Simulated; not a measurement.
# CoS: properties at the relaxed cell, part 2 of 2

This session takes CoS and sets out to relax it again with other functionals.

DFT PBE, scalar-relativistic, plane waves, PAW. Earlier steps stand in the parts before. Steps at another level of theory say so in their titles or inputs.

## Step 3: The cell under PBE+D3(BJ)

input.yaml reads:

```yaml
crystal:
  lattice:
    - [3.3471262882, 0.0, 0.0]
    - [-1.6735631441, 2.8986963953, 0.0]
    - [0.0, 0.0, 5.1338394208]
  atoms:
    - { symbol: Co, position: [0.0, 0.0, 0.0] }
    - { symbol: Co, position: [0.0, 0.0, 0.5] }
    - { symbol: S, position: [0.3333333333, 0.6666666667, 0.25] }
    - { symbol: S, position: [0.6666666667, 0.3333333333, 0.75] }
basis:
  ecutwfc: 420
kpoints:
  mp_grid: { grid: [15, 15, 8] }
hamiltonian:
  xc: pbe
  dispersion: d3bj
scf:
  occupations: { method: gaussian, width: 0.1 }
output:
  forces: true
  stress: true
  eigenvalues: true
relax:
  adjacent_minimum: "off"
  f_tol: 0.005
  max_steps: 50
  cell: { stress_tol: 0.05 }
```

The program printed:

```text
Warning: RAYON_NUM_THREADS=1 ignored (pool sized by the plan → 1); use --threads N
Engine: dft, x86_64-unknown-linux-gnu
Pseudopotentials: kind: paw
Pseudopotential: Co, paw, valence charge 17, recommended cutoff 420 eV (normal), Co.paw
Pseudopotential: S, paw, valence charge 6, recommended cutoff 420 eV (normal), S.paw
Functional definition: PBE
  parameter kappa = 0.804
  parameter beta = 0.06672455060314922
  exchange = pbe_x(kappa = kappa, mu = beta*pi^2/3)
  correlation = pbe_c(beta = beta)
Crystal: 4 atoms, lattice volume = 49.810 Å³
Basis set: ecut = 420 eV, 965 PW (Γ), exchange–correlation on 48×48×72 points (8 copies of the dense FFT grid, shifted against one another)
Bands: 28, of which v1, the nominal top of the filled ones, is band 23 counted from 1 (22 counted from 0)
Symmetry: 24 space group operations
Space group: P63/mmc (ITA 194), of the structure as read, at distance tolerance 3.7e-5 Å
k-points: 135 of 1800
Non-local potential: Co, projectors of the file, l = 0: 3, l = 1: 2, l = 2: 3, l = 3: 1
Non-local potential: S, projectors of the file, l = 0: 2, l = 1: 2, l = 2: 2
PAW form: soft (Blöchl's): semilocal exchange-correlation on the pseudo side does not see the compensation charge
PAW one-centre angular grid: Co, 590 points (default); XC on 64 Gauss nodes
PAW one-centre angular grid: S, 110 points (default); XC on 64 Gauss nodes
Initial density: superposition of atomic densities (neutral atoms: chi_scale 0, normalization atom), corrected by the library's trained network
Initial wavefunctions: pseudopotential atomic-orbital guess
Functional: x = pbe(κ = 0.804, μ = 0.2195149727645171), c = pbe(β = 0.06672455060314922)
SCF iter   1: F=—  HF=-12059.254072 eV  |F-HF|=—  |Δ(HF+E_count)|=         —  Δρ=6.11e-3  dr2=8.33e-3  ethr=1.77e-3  ⟨swp⟩=5.1  Hψ=15643  notcnv=0
preconditioner: auto → Kerker (q_TF=auto, 2.692 Å⁻¹)  [metal: Δε(μ)=0.009 eV  Ē_g=7.501 eV  σ=0.100 eV  W_gap=0.05  n_scr=22 (ndim 8)  ℏωp=28.8 eV  f_vac=0.000  D(μ)=2.75/eV (n_scr^D=22)]
SCF iter   2: F=—  HF=-12059.253199 eV  |F-HF|=—  |Δ(HF+E_count)|=   8.74e-4  Δρ=2.70e-3  dr2=2.25e-3  ethr=1.81e-5  ⟨swp⟩=2.0  Hψ=5434  notcnv=0
SCF iter   3: F=—  HF=-12059.253368 eV  |F-HF|=—  |Δ(HF+E_count)|=   1.70e-4  Δρ=5.58e-4  dr2=1.18e-4  ethr=4.89e-6  ⟨swp⟩=1.1  Hψ=3820  notcnv=0
SCF iter   4: F=—  HF=-12059.253370 eV  |F-HF|=—  |Δ(HF+E_count)|=   1.48e-6  Δρ=1.41e-4  dr2=7.74e-6  ethr=2.55e-7  ⟨swp⟩=2.4  Hψ=5541  notcnv=0
SCF iter   5: F=—  HF=-12059.253419 eV  |F-HF|=—  |Δ(HF+E_count)|=   4.95e-5  Δρ=9.22e-5  dr2=2.02e-6  ethr=1.68e-8  ⟨swp⟩=2.7  Hψ=6536  notcnv=0
SCF iter   6: F=—  HF=-12059.253419 eV  |F-HF|=—  |Δ(HF+E_count)|=   6.33e-8  Δρ=2.26e-5  dr2=1.03e-7  ethr=4.40e-9  ⟨swp⟩=1.3  Hψ=4280  notcnv=0
SCF iter   7: F=-12059.253419 eV  HF=-12059.253419 eV  |F-HF|=4.73e-9  |Δ(HF+E_count)|=   1.20e-8  Δρ=7.15e-6  dr2=1.49e-8  ethr=2.17e-10  ⟨swp⟩=4.6  Hψ=13167  notcnv=0
SCF 1 converged in 7 iterations: F = -12059.253419 eV  dr2 = 1.49e-8
relax step   1: F+E_penalty+E_count = -12059.25341931 eV  Δ(F+E_penalty+E_count) = +0.000e0 eV  max|allowed force component| = 1.041e-17 eV/Å  Δτ_max = 0.0000 Å  P = -5.619 GPa  Ω = 49.810 Å³  (7 SCF iters, dr2 threshold 1.00e-7 eV, accepted)
Crystal: 4 atoms, lattice volume = 48.944 Å³
Basis set: ecut = 420 eV, 953 PW (Γ), exchange–correlation on 48×48×72 points (8 copies of the dense FFT grid, shifted against one another)
Initial density: handed on by an earlier stage of this run
Initial wavefunctions: those handed on with the density
iter 1 solved again at ethr=4.10e-6 eV; its pass at ethr=3.10e-3 eV (dr2=1.89e-3 eV) is discarded
SCF iter   1: F=—  HF=-12059.277104 eV  |F-HF|=—  |Δ(HF+E_count)|=         —  Δρ=1.81e-3  dr2=2.06e-3  ethr=4.10e-6  ⟨swp⟩=1.4  Hψ=17892  notcnv=0
preconditioner: auto → Kerker (q_TF=auto, 2.700 Å⁻¹)  [metal: Δε(μ)=0.026 eV  Ē_g=7.609 eV  σ=0.100 eV  W_gap=0.15  n_scr=22 (ndim 8)  ℏωp=29.1 eV  f_vac=0.000  D(μ)=2.64/eV (n_scr^D=22)]
SCF iter   2: F=—  HF=-12059.276903 eV  |F-HF|=—  |Δ(HF+E_count)|=   2.01e-4  Δρ=1.06e-3  dr2=8.01e-4  ethr=4.10e-6  ⟨swp⟩=1.0  Hψ=3780  notcnv=0
SCF iter   3: F=—  HF=-12059.276764 eV  |F-HF|=—  |Δ(HF+E_count)|=   1.39e-4  Δρ=2.94e-4  dr2=5.24e-5  ethr=1.74e-6  ⟨swp⟩=1.2  Hψ=3841  notcnv=0
SCF iter   4: F=—  HF=-12059.276815 eV  |F-HF|=—  |Δ(HF+E_count)|=   5.06e-5  Δρ=1.60e-4  dr2=9.01e-6  ethr=1.14e-7  ⟨swp⟩=2.1  Hψ=4824  notcnv=0
SCF iter   5: F=—  HF=-12059.276818 eV  |F-HF|=—  |Δ(HF+E_count)|=   2.96e-6  Δρ=3.42e-5  dr2=5.59e-7  ethr=1.96e-8  ⟨swp⟩=2.7  Hψ=7011  notcnv=0
SCF iter   6: F=-12059.276818 eV  HF=-12059.276818 eV  |F-HF|=3.74e-8  |Δ(HF+E_count)|=   3.42e-7  Δρ=1.05e-5  dr2=5.53e-8  ethr=8.70e-10  ⟨swp⟩=4.4  Hψ=13113  notcnv=0
SCF 2 converged in 6 iterations: F = -12059.276818 eV  dr2 = 5.53e-8
relax step   2: F+E_penalty+E_count = -12059.27681833 eV  Δ(F+E_penalty+E_count) = -2.340e-2 eV  max|allowed force component| = 1.156e-16 eV/Å  Δτ_max = 0.0000 Å  P = -2.857 GPa  Ω = 48.944 Å³  energy of the carried Pulay correction = +4.111e-4 eV  (6 SCF iters, dr2 threshold 4.00e-7 eV, accepted)
Crystal: 4 atoms, lattice volume = 48.083 Å³
iter 1 solved again at ethr=4.30e-6 eV; its pass at ethr=3.10e-3 eV (dr2=1.98e-3 eV) is discarded
SCF iter   1: F=—  HF=-12059.284829 eV  |F-HF|=—  |Δ(HF+E_count)|=         —  Δρ=1.86e-3  dr2=2.15e-3  ethr=4.30e-6  ⟨swp⟩=1.3  Hψ=17954  notcnv=0
preconditioner: auto → Kerker (q_TF=auto, 2.708 Å⁻¹)  [metal: Δε(μ)=0.028 eV  Ē_g=7.718 eV  σ=0.100 eV  W_gap=0.16  n_scr=22 (ndim 8)  ℏωp=29.3 eV  f_vac=0.000  D(μ)=2.53/eV (n_scr^D=22)]
SCF iter   2: F=—  HF=-12059.284618 eV  |F-HF|=—  |Δ(HF+E_count)|=   2.11e-4  Δρ=1.09e-3  dr2=8.52e-4  ethr=4.30e-6  ⟨swp⟩=1.0  Hψ=3780  notcnv=0
SCF iter   3: F=—  HF=-12059.284467 eV  |F-HF|=—  |Δ(HF+E_count)|=   1.51e-4  Δρ=2.98e-4  dr2=5.33e-5  ethr=1.85e-6  ⟨swp⟩=1.2  Hψ=3936  notcnv=0
SCF iter   4: F=—  HF=-12059.284521 eV  |F-HF|=—  |Δ(HF+E_count)|=   5.48e-5  Δρ=1.70e-4  dr2=9.71e-6  ethr=1.16e-7  ⟨swp⟩=2.1  Hψ=4867  notcnv=0
SCF iter   5: F=—  HF=-12059.284525 eV  |F-HF|=—  |Δ(HF+E_count)|=   3.17e-6  Δρ=3.97e-5  dr2=6.32e-7  ethr=2.11e-8  ⟨swp⟩=2.7  Hψ=6966  notcnv=0
SCF iter   6: F=-12059.284525 eV  HF=-12059.284525 eV  |F-HF|=3.99e-8  |Δ(HF+E_count)|=   3.35e-7  Δρ=1.17e-5  dr2=6.28e-8  ethr=8.70e-10  ⟨swp⟩=4.6  Hψ=14045  notcnv=0
SCF 3 converged in 6 iterations: F = -12059.284525 eV  dr2 = 6.28e-8
relax step   3: F+E_penalty+E_count = -12059.28452495 eV  Δ(F+E_penalty+E_count) = -7.707e-3 eV  max|allowed force component| = 5.089e-17 eV/Å  Δτ_max = 0.0000 Å  P = +0.198 GPa  Ω = 48.083 Å³  energy of the carried Pulay correction = +8.260e-4 eV  (6 SCF iters, dr2 threshold 4.00e-7 eV, accepted)
Crystal: 4 atoms, lattice volume = 48.139 Å³
iter 1 solved again at ethr=1.79e-8 eV; its pass at ethr=3.10e-3 eV (dr2=8.22e-6 eV) is discarded
SCF iter   1: F=—  HF=-12059.284482 eV  |F-HF|=—  |Δ(HF+E_count)|=         —  Δρ=1.19e-4  dr2=5.77e-6  ethr=1.79e-8  ⟨swp⟩=2.0  Hψ=17428  notcnv=0
preconditioner: auto → Kerker (q_TF=auto, 2.708 Å⁻¹)  [metal: Δε(μ)=0.025 eV  Ē_g=7.710 eV  σ=0.100 eV  W_gap=0.14  n_scr=22 (ndim 8)  ℏωp=29.3 eV  f_vac=0.000  D(μ)=2.54/eV (n_scr^D=22)]
SCF iter   2: F=—  HF=-12059.284535 eV  |F-HF|=—  |Δ(HF+E_count)|=   5.33e-5  Δρ=6.63e-5  dr2=2.05e-6  ethr=1.25e-8  ⟨swp⟩=1.0  Hψ=3780  notcnv=0
SCF iter   3: F=—  HF=-12059.284535 eV  |F-HF|=—  |Δ(HF+E_count)|=   3.44e-7  Δρ=2.29e-5  dr2=2.86e-7  ethr=4.45e-9  ⟨swp⟩=1.0  Hψ=3780  notcnv=0
iter 4 did not close the SCF: its close was put off for the readings that it lacked (scf_convergence_deferred on its scf_iter line)
SCF iter   4: F=-12059.284535 eV  HF=-12059.284535 eV  |F-HF|=8.86e-9  |Δ(HF+E_count)|=   2.40e-8  Δρ=7.97e-6  dr2=2.15e-8  ethr=6.21e-10  ⟨swp⟩=2.0  Hψ=4567  notcnv=0
iter 5 did not close the SCF: its close was put off for the readings that it lacked (scf_convergence_deferred on its scf_iter line)
SCF iter   5: F=-12059.284535 eV  HF=-12059.284535 eV  |F-HF|=2.20e-10  |Δ(HF+E_count)|=   1.02e-8  Δρ=2.75e-6  dr2=3.44e-9  ethr=4.67e-11  ⟨swp⟩=2.0  Hψ=5510  notcnv=0
SCF iter   6: F=-12059.284535 eV  HF=-12059.284535 eV  |F-HF|=5.28e-11  |Δ(HF+E_count)|=   1.10e-9  Δρ=7.65e-7  dr2=1.86e-10  ethr=7.47e-12  ⟨swp⟩=2.0  Hψ=11921  notcnv=0
SCF 4 converged in 6 iterations: F = -12059.284535 eV  dr2 = 1.86e-10
relax step   4: F+E_penalty+E_count = -12059.28453480 eV  Δ(F+E_penalty+E_count) = -9.857e-6 eV  max|allowed force component| = 1.665e-16 eV/Å  Δτ_max = 0.0000 Å  P = -0.007 GPa  Ω = 48.139 Å³  energy of the carried Pulay correction = +7.988e-4 eV  (6 SCF iters, dr2 threshold 1.27e-7 eV, accepted)
Initial wavefunctions: pseudopotential atomic-orbital guess (no wavefunctions were taken with the density)
iter 1 solved again at ethr=2.64e-7 eV; its pass at ethr=3.10e-3 eV (dr2=1.21e-4 eV) is discarded
SCF iter   1: F=—  HF=-12059.283747 eV  |F-HF|=—  |Δ(HF+E_count)|=         —  Δρ=1.58e-4  dr2=1.45e-6  ethr=2.64e-7  ⟨swp⟩=3.0  Hψ=25281  notcnv=0
SCF iter   2: F=—  HF=-12059.283801 eV  |F-HF|=—  |Δ(HF+E_count)|=   5.37e-5  Δρ=8.11e-5  dr2=3.89e-7  ethr=3.15e-9  ⟨swp⟩=2.0  Hψ=4866  notcnv=0
SCF iter   3: F=—  HF=-12059.283801 eV  |F-HF|=—  |Δ(HF+E_count)|=   7.01e-8  Δρ=3.01e-6  dr2=3.54e-9  ethr=8.45e-10  ⟨swp⟩=2.0  Hψ=4050  notcnv=0
SCF iter   4: F=—  HF=-12059.283801 eV  |F-HF|=—  |Δ(HF+E_count)|=   1.01e-9  Δρ=1.41e-6  dr2=3.22e-10  ethr=7.69e-12  ⟨swp⟩=2.1  Hψ=6581  notcnv=0
SCF iter   5: F=—  HF=-12059.283801 eV  |F-HF|=—  |Δ(HF+E_count)|=  5.17e-10  Δρ=5.12e-7  dr2=9.83e-11  ethr=1.00e-12  ⟨swp⟩=2.0  Hψ=6895  notcnv=0
SCF iter   6: F=-12059.283801 eV  HF=-12059.283801 eV  |F-HF|=5.46e-12  |Δ(HF+E_count)|=    0.00e0  Δρ=9.59e-8  dr2=3.41e-12  ethr=1.00e-12  ⟨swp⟩=4.2  Hψ=12544  notcnv=0
SCF 5 converged in 6 iterations: F = -12059.283801 eV  dr2 = 3.41e-12
relax step   5: F+E_penalty+E_count = -12059.28380103 eV  Δ(F+E_penalty+E_count) = +7.338e-4 eV  max|allowed force component| = 1.665e-16 eV/Å  Δτ_max = 0.0000 Å  P = -0.013 GPa  Ω = 48.139 Å³  stress off target by 2.27e-2 GPa  SCF on the basis re-selected at this cell (its energy is not comparable with the rows above)  (6 SCF iters)
basis re-selected at this cell: Δ(F+E_penalty+E_count) = +7.338e-4 eV, ΔP = -0.006 GPa vs the last step (what re-selecting the basis moved, of the pressure what is left beyond the Pulay correction that the steps carried, after the strain that the cell walked since its last selection, with what the two solves' SCF thresholds leave and, on support functions, any second-order correction that the steps lacked; it is no measure of the basis error at this ecutwfc). This SCF's stress stands 2.27e-2 GPa from its target on what of the cell is left free (relax.cell.stress_tol is 5.00e-2 GPa) and its largest allowed force component is 1.67e-16 eV/Å (relax.f_tol is 5.00e-3 eV/Å): within both
SCF converged after 6 iterations
Free energy (F): -12059.283801 eV
Harris-Foulkes:  -12059.283801 eV  (|F-HF|=5.46e-12)
Internal energy: -12059.271112 eV  (E = F + TS)
E sigma→0 (E₀):  -12059.277457 eV
Entropy (-TS):   -0.012689 eV (-3.172 meV/atom)
Fermi energy:    15.544023 eV
--- Per-component energies (eV) ---
  E_band       = -512.977361
  E_kinetic    = 1130.938050
  E_local      = -7198.757240  (includes V_loc(G=0)·N_el)
  E_nonlocal   = 976.765546
  E_hartree    = 3083.058477
  E_xc         = -514.551905
  E_vxc        = -588.826759  (∫ρ·V_xc dr)
  E_paw        = -4237.974406  (= ΣΔE_a)
  E_vpaw       = -999.214254  (= ΣTr[D̂ρ^β])
  E_aug_tail   = 0.000160  (compensation charges beyond the density's cutoff)
  E_ewald      = -5296.979094
  E_disp       = -1.770700  (pairwise vdW)
  E_smearing   = -0.012689  (= −TS)
  E_closure    = -0.000000  (closes the sum)
  Σ components = -12059.283801   (vs F -12059.283801, Δ=0.00e0)
--- Forces (eV/Å), atoms counted from 1 ---
  atom   1  Co    -0.00000000    -0.00000000    -0.00000000
  atom   2  Co    -0.00000000    -0.00000000     0.00000000
  atom   3  S      0.00000000     0.00000000     0.00000000
  atom   4  S      0.00000000    -0.00000000    -0.00000000
  max |Σ_I F_I| component: 1.05e-30 eV/Å
--- Stress (GPa, compression-positive) ---
       -0.007983      -0.000000       0.000000
       -0.000000      -0.007983       0.000000
        0.000000       0.000000      -0.022726
  P = ⅓ Tr σ = -0.0129 GPa (-0.129 kbar)
--- Band table (eV; the first three rows and the last of 135) ---
  k-point 0: bands = ["-79.4892", "-79.4741", "-42.9751", "-42.8236", "-42.7770", "-42.7770", "-42.7616", "-42.7616", "-1.3680", "1.4543", "6.8490", "10.0572", "10.0572", "12.0726", "13.0054", "13.0054", "13.3096", "13.3096", "13.7139", "13.7139", "14.5560", "14.5575", "14.5575", "15.9517", "17.9688", "17.9688", "19.0501", "21.4705"]
  k-point 1: bands = ["-79.4887", "-79.4747", "-42.9694", "-42.8294", "-42.7764", "-42.7764", "-42.7622", "-42.7622", "-1.2965", "1.2664", "7.1362", "10.1180", "10.1180", "12.0354", "12.7765", "12.7765", "13.0482", "13.0482", "14.0815", "14.0815", "14.3402", "14.6984", "14.6984", "15.7630", "17.8901", "17.8901", "19.2629", "21.7255"]
  k-point 2: bands = ["-79.4871", "-79.4763", "-42.9530", "-42.8460", "-42.7748", "-42.7748", "-42.7639", "-42.7639", "-1.0850", "0.8070", "7.8867", "10.2991", "10.2991", "11.7810", "12.1157", "12.1157", "13.1727", "13.1727", "13.9777", "14.0731", "14.0731", "15.3029", "15.3029", "15.3099", "17.6508", "17.6508", "19.8057", "22.1918"]
  k-point 134: bands = ["-79.4809", "-79.4809", "-42.8979", "-42.8979", "-42.7773", "-42.7773", "-42.7771", "-42.7771", "1.4394", "1.4394", "8.0622", "8.0622", "8.7167", "8.7167", "10.7711", "10.7711", "13.7175", "13.7175", "13.8985", "13.8985", "14.7090", "14.7090", "14.8318", "14.8318", "17.6738", "17.6738", "21.4011", "21.4011"]
--- Relaxed structure (4 steps of the walk, 4 accepted, 1 SCFs on fresh bases) ---
  F+E_penalty+E_count = -12059.28380103 eV   max|allowed force component| = 1.665e-16 eV/Å   (the final SCF, on the basis selected at the relaxed cell)
  cell:  # Å, volume = 48.1385 Å³
    - [3.3084459832589195, -4.672065758644121e-34, -1.2410174671398445e-34]
    - [-1.6542229916294597, 2.86519826855081, 3.044050120748266e-35]
    - [-1.9034789386694208e-34, -5.598467466674767e-35, 5.078252322005854]
  atoms:
    - { symbol: Co, position: [-5.081029319632734e-35, -9.862372154106435e-35, 0.0] }
    - { symbol: Co, position: [-5.27259805675143e-35, -1.0485258816471056e-34, 0.5] }
    - { symbol: S, position: [0.3333333333333333, 0.6666666666666666, 0.25] }
    - { symbol: S, position: [0.6666666666666666, 0.3333333333333333, 0.7499999999999999] }
```

Wall time 35 s (1 thread of an x86-64 CPU, shared host); peak memory 0.49 GiB.

The steps of the relaxation:

| step | E - E(step 1) (eV/cell) | largest force component (eV/Å) | pressure (GPa) | volume (Å³) |
| --- | --- | --- | --- | --- |
| 1 | 0.0000 | 0.0000 | -5.62 | 49.81 |
| 2 | -0.0234 | 0.0000 | -2.86 | 48.94 |
| 3 | -0.0311 | 0.0000 | 0.20 | 48.08 |
| 4 | -0.0311 | 0.0000 | -0.01 | 48.14 |
| 5 | -0.0304 | 0.0000 | -0.01 | 48.14 |

Step 1 is the start. Step 5 repeats the geometry before it on a plane-wave basis chosen anew for that cell, so its energy need not be comparable with the rows above.

|  | before | after | change |
| --- | --- | --- | --- |
| a (Å) | 3.347 | 3.308 | -1.2 % |
| b (Å) | 3.347 | 3.308 | -1.2 % |
| c (Å) | 5.134 | 5.078 | -1.1 % |
| volume (Å³/atom) | 12.45 | 12.03 | -3.4 % |
| shortest distance (Å) | 2.320 | 2.294 | -1.1 % |
| space group (0.01 Å) | P6_3/mmc | P6_3/mmc | same |

Forces and stress were held to the start's 24 operations: a distortion of lower symmetry was not tested.

## Step 4: One structure, several functionals

Lengths are those of the vectors of the cell that was run.

```
functional  a (Å)  b (Å)  c (Å)  volume (Å³/atom)  against the listed cell  gap on the mesh (eV)
       PBE  3.347  3.347  5.134             12.45                   -2.1 %                  0.00
       LDA  3.279  3.279  4.975             11.58                   -8.9 %                  0.00
PBE+D3(BJ)  3.308  3.308  5.078             12.03                   -5.4 %                  0.00
```

## Step 5: What this shows

The summary covers parts 1 to 2.

The volumes rise in the order LDA, PBE+D3(BJ), PBE, over 7.5 %. PBE comes nearest to the reported cell (-2.1 %), which holds thermal expansion that these runs lack. Spin polarisation is off in the runs that give these values; a magnetic solution could lie lower.
